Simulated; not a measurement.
This script for a convergence test of the k-point mesh of NbW, space group Cmmm with the program's Python interface holds a mistake.

`nbw.py`:
```python
"""Convergence of NbW with the k-point mesh."""

import dft as az
import matplotlib.pyplot as plt

structure = (
    az.Lattice.of((3.056456, -4.296473, 0.0), (3.056456, 4.296473, 0.0), (0.0, 0.0, 8.689775))
    .atom("Nb", (0.0, 0.0, 0.0))
    .atom("W", (0.5, 0.5, 0.5))
)

model = (
    structure.calculation()
    .basis(34 * az.Ry)
    .occupations("Fermi-Dirac")
    .functional(az.Functional.PBESOL)
    .scf(max_iterations=75)
    .stress()
)

rows = []
for value in [0.9, 0.7, 0.55, 0.45, 0.35]:
    r = model.kpoints(spacing=value).run(threads=1).report
    rows.append((value, r["free_energy_ev"] / len(r["lattice"]["sites"]), r["n_iterations"], sum(r["stress_gpa"][i][i] for i in range(3)) / 3, r["n_kpoints"]))

print("spacing (1/A)   F/atom (eV)    iterations       P (GPa)      k-points")
for row in rows:
    print(f"{str(row[0]):>12s}  {row[1]:12.5f}  {row[2]:12d}  {row[3]:12.3f}  {row[4]:12d}")

# differences from the last row
for row in rows[:-1]:
    shift = 1000 * (row[1] - rows[-1][1])
    print(f"{row[0]}: {shift:+.2f} meV/atom" + ("  (within 1 meV)" if abs(shift) < 1 else ""))
plt.figure(figsize=(4.5, 3))
plt.plot([str(row[0]) for row in rows], [1000 * (row[1] - rows[-1][1]) for row in rows], "o-")
plt.xlabel("spacing (1/A)")
plt.ylabel("F - F(last) (meV/atom)")
plt.tight_layout()
plt.savefig("kconv.png", dpi=100)
```

Output of `python nbw.py`:
```text
RunWarning: step criteria met, but not accepted as converged: the search or the solves after the SCF met its criteria seem to have found levels that it had missed (the run counts 1). By its estimate [...]
spacing (1/A)   F/atom (eV)    iterations       P (GPa)      k-points
         0.9   -7365.86882            26        -2.459             3
         0.7   -7365.88289            57        -2.433             6
        0.55   -7365.84201            69        -2.290             8
        0.45   -7365.84201            69        -2.290             8
        0.35   -7365.86153            35        -2.337            14
0.9: -7.29 meV/atom
0.7: -21.36 meV/atom
0.55: +19.52 meV/atom
0.45: +19.52 meV/atom
```
(Warnings from the package without file and line, shortened, repeats left out.)

The script ran to its end, but the result can't be trusted. Why?

The fault: lengths in bohr are read as angstrom. The change:

```diff
--- before
+++ after
@@ -6,3 +6,3 @@
 structure = (
-    az.Lattice.of((3.056456, -4.296473, 0.0), (3.056456, 4.296473, 0.0), (0.0, 0.0, 8.689775))
+    az.Lattice.of((1.617429, -2.273627, 0.0), (1.617429, 2.273627, 0.0), (0.0, 0.0, 4.598495))
     .atom("Nb", (0.0, 0.0, 0.0))
```

With that change:

```console
$ python nbw.py
spacing (1/A)   F/atom (eV)    iterations       P (GPa)      k-points
         0.9   -7376.16121             6        -6.616             8
         0.7   -7376.12639             7        -6.915            14
        0.55   -7376.02202             6        -7.024            18
        0.45   -7376.06270             6        -6.774            39
        0.35   -7376.07212             6        -6.484            48
0.9: -89.10 meV/atom
0.7: -54.27 meV/atom
0.55: +50.10 meV/atom
0.45: +9.42 meV/atom
```

Reading the output:
- Spin is left out of this run.
- Pressure is positive in compression.
- Spin-orbit coupling, which matters for elements this heavy, is left out.
- At these settings the cell as given stands under about -6 GPa, so it isn't at this functional's equilibrium volume.
- The structure comes from a database of computed cells and needn't be a stable or known phase.
- Shifts are counted from the finest mesh, which is itself no proven limit.
- Wall time of the script: 6.7 s on 1 thread of Arm Neoverse V1 (shared host), peak memory 0.42 GiB.
